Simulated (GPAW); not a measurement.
Runs of GPAW 26.7.0 on YSb2. Symmetry: C222, No. 21, orthorhombic system. Conventional cell: a = 3.603 Å, b = 6.370 Å, c = 7.516 Å, α = 90.00°, β = 90.00°, γ = 90.00°. Sb (site symmetry 2) has 2 Y at 3.06 Å and 2 Sb at 3.17 Å as nearest neighbours. Y (site symmetry 222) is surrounded by 4 Sb at 3.06 Å. The cell comes from a database or a generator and needn't be the stable form of this composition.

```tsv
task	level	potentials or basis	cell	smearing	gap on the mesh (eV)	pressure (GPa)	largest force (eV/Å)
single point	PBE	GPAW PAW data sets (gpaw-data 1.2.1), pw	the cell as VASP's run set it	gaussian 0.02 eV	none	-0.4	0.08
single point	PBE	GPAW PAW data sets (gpaw-data 1.2.1), pw	as given	fermi-dirac 0.05 eV	none	-0.4	0.08
single point	PBEsol	PAW data sets generated in the run's folder for this functional, pw	as given	gaussian 0.05 eV	none	(a)	0.08
single point	RPBE	the program's PAW data sets (release 1.2.1) made for this functional, pw	the cell as VASP's run set it	gaussian 0.1 eV	none	1.1	0.04
```

Alike in all rows: no spin polarisation; k mesh 9 × 9 × 4; cutoff (eV) 600.

Fill in the values left out.

(a) -3.0.

A k mesh can miss the band edges, and the runs leave out spin-orbit coupling on Sb, Y.

A gap of «none» marks a metal or a gap under the smearing width.

Not every run made on this cell is shown here.

Wall time of the runs with 3 atoms in the input: PBE single point (2 runs), 1.9 to 2.1 min each; RPBE single point, 2.1 min; PBEsol single point, 2.1 min. They ran on one thread of Arm Neoverse V2 or Intel Xeon at 2.6 GHz (Ice Lake). Each time covers all that its run computed. The hosts were shared with other jobs.
